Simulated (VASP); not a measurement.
The system is CaTiO3.

```
Ca Ti O
1.0
     3.84320    0.00000    0.00000
     0.00000    3.84320    0.00000
     0.00000    0.00000    3.84320
Ca Ti O
1 1 3
Direct
  0.50000 0.50000 0.50000
  0.00000 0.00000 0.00000
  0.00000 0.50000 0.00000
  0.00000 0.00000 0.50000
  0.50000 0.00000 0.00000
```

Measurements of this composition are mostly on another form, of space group No. 62.

Base run:

```yaml
Program: VASP 6.6.1
Functional: r2SCAN
Potentials_or_basis: VASP PAW PBE potentials, release 64 (Ca_sv, Ti_sv, O)
Cutoff: 520 eV
k_mesh: 8 × 8 × 8
Occupations: gaussian, width 0.02 eV
Spin: no spin polarisation
```

Its results: band gap on the k mesh 2.36 eV, indirect (least direct gap 2.84 eV).

Question: The run is repeated on the same cell with these changes: functional from r2SCAN to PBEsol. What comes out?

Answer: Band gap on the k mesh 1.86 eV, indirect (least direct gap 2.31 eV).

r2SCAN gives the wider gap, since meta-GGAs in the generalised Kohn-Sham scheme recover part of the derivative discontinuity.

Wall time of the runs with 5 atoms in the input: PBEsol band structure, 72 s; r2SCAN band structure, 4.8 min. They ran on one MPI rank of AMD EPYC 9R45 (Zen 5). Launch command: `mpirun -np 1 vasp_std > vasp.out`. Each time covers all that its run computed. The hosts were shared with other jobs, which can slow a run.
